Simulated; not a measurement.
# ErBi: equation of state with PBEsol

ErBi:

```
Bi Er
1.0
     0.00000    3.09300    3.09300
     3.09300    0.00000    3.09300
     3.09300    3.09300    0.00000
Bi Er
1 1
Direct
  0.00000 0.00000 0.00000
  0.50000 0.50000 0.50000
```

| Quantity | Value |
| --- | --- |
| Program | unnamed code |
| Task | equation of state |
| Functional | PBEsol |
| Potentials or basis | built-in PAW |
| Cutoff | 420 eV |
| Density cutoff | 1680 eV |
| k mesh | 8 × 8 × 8 |
| Occupations | fermi-dirac, width 0.05 eV |
| Spin | collinear spin, ferromagnetic start |
| Starting moments | [0.0, 3.0] μB |

The equilibrium volume is 30.85 Å³/atom, the bulk modulus is 47 GPa and the pressure derivative of the bulk modulus is 4.3.

Energy against volume, from the lowest point:
| volume (Å³/atom) | energy (meV/atom) |
| --- | --- |
| 27.814 | 52.61 |
| 28.406 | 32.84 |
| 28.998 | 18.17 |
| 29.590 | 8.10 |
| 30.181 | 2.18 |
| 30.773 | 0.00 |
| 31.365 | 1.22 |

All runs of the series together: 3.4 min on 2 threads of Arm Neoverse V2 (shared host).

Caveat: without U or exact exchange the f levels are misplaced, which can close gaps and shift moments and volumes. Zero-point motion and thermal expansion aren't in these numbers.
